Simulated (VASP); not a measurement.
GaP:

```
CELL_PARAMETERS angstrom
3.84172 0.00000 0.00000
-1.92086 3.32703 0.00000
0.00000 0.00000 6.33293
ATOMIC_POSITIONS crystal
Ga 0.33333 0.66667 0.00005
Ga 0.66667 0.33333 0.50005
P 0.33333 0.66667 0.37395
P 0.66667 0.33333 0.87395
```

Measurements of this composition are mostly on another form, of space group No. 216.

| Quantity | Value |
| --- | --- |
| Program | VASP 6.6.1 |
| Task | relaxation of cell and atoms |
| Functional | PBEsol |
| Dispersion | D3(BJ) |
| Potentials or basis | VASP PAW PBE potentials, release 64 (Ga_d, P) |
| Cutoff | 600 eV |
| k mesh | 8 × 8 × 4 |
| Occupations | fermi-dirac, width 0.05 eV |
| Spin | no spin polarisation |

At the start: pressure -3.0 GPa; volume 20.24 Å³/atom.

Q: How do energy, volume and symmetry change on relaxing?

A: Over 3 steps the energy falls by 6.3 meV/atom and the volume is 19.56 Å³/atom (-3.3 %); space group P6_3mc (No. 186, to 0.05 Å).

The path:
```tsv
step	energy change (eV)	largest force (eV/Å)	pressure (GPa)	volume (Å³)
1	0.0000	0.0050	-3.00	80.94
2	-0.0154	0.0176	1.99	76.58
3	-0.0253	0.0082	-0.03	78.25
```

Final structure:
```xyz
4
Lattice="3.7988 0.0000 0.0000 -1.8994 3.2898 0.0000 0.0000 0.0000 6.2611" Properties=species:S:1:pos:R:3 pbc="T T T"
Ga    0.0000    2.1932    0.0002
Ga    1.8994    1.0966    3.1307
P     0.0000    2.1932    2.3414
P     1.8994    1.0966    5.4720
```

Caveat: the PAW data sets were made with another functional, which shifts forces and pressure a little.

Timing: the PBEsol+D3(BJ) cell relaxation behind this (4 atoms in its input) took 2 min on one MPI rank of Intel Xeon Platinum 8488C (Sapphire Rapids). The command was `mpirun -np 1 vasp_std > vasp.out`. The host was shared, so the time is rough.
